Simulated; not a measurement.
# BaCd2As2 under changes of volume

One of the cells (27.940 Å³/atom); the others are scaled copies at fixed shape and fractional positions:

```xyz
5
Lattice="4.5605 0.0000 0.0000 -2.2802 3.9495 0.0000 0.0000 0.0000 7.7563" Properties=species:S:1:pos:R:3 pbc="T T T"
Ba    0.0000    0.0000    0.0000
Cd    0.0000    2.6330    4.8787
Cd    2.2802    1.3165    2.8776
As    0.0000    2.6330    2.0542
As    2.2802    1.3165    5.7021
```

The cell is a database's computed one.

```yaml
Program: an electronic-structure code
Functional: PBEsol
Potentials_or_basis: built-in PAW
Cutoff: "420 eV (not typed: the program's choice for these potentials)"
k_mesh: 7 × 7 × 4
Occupations: fermi-dirac, width 0.05 eV
Spin: no spin polarisation
```

```tsv
volume (Å³/atom)	energy over the lowest point (meV/atom)	pressure (GPa)	largest force (eV/Å)
26.264	1.23	1.0	0.216
26.823	0.00	-0.2	0.147
27.381	2.64	-1.3	0.084
27.940	8.71	-2.2	0.026
28.499	17.84	-3.0	0.026
29.058	29.66	-3.7	0.075
29.617	?	?	?
```

Question: What does the run at 29.617 Å³/atom give?

Answer: Energy over the lowest point 43.87 meV/atom; pressure -4.4 GPa; largest force 0.119 eV/Å.

Worked out: A Birch-Murnaghan fit of order 3 (a polynomial in V^(-2/3)) to the other rows has its minimum at 26.71 Å³/atom with B0 = V·E''(V) = 54 GPa and B' = 4.8 at fixed shape and positions, which overstates the stiffness. It gives 43.88 meV/atom at 29.617 Å³/atom, against the run's 43.87, and -dE/dV = -4.4 GPa, against -4.4.

Energies are extrapolated to zero smearing.

Caveats: the PAW data sets come from PBE, with cores solved anew for the run's functional, which leaves a small shift of forces and pressure.

Cost: 7 timed runs behind this (PBEsol single point; inputs of 5 atoms) took 5.5 to 7.8 s of wall time each (median 6.8 s), on 2 threads of Arm Neoverse V2. Launch command: `dft run input.yaml --threads 2 --pin off --max-ram 5632MiB --backend cpu --events-out ev --progress --plain --runs-dir out`. The hosts were shared, so the times are rough. The program was a development build.
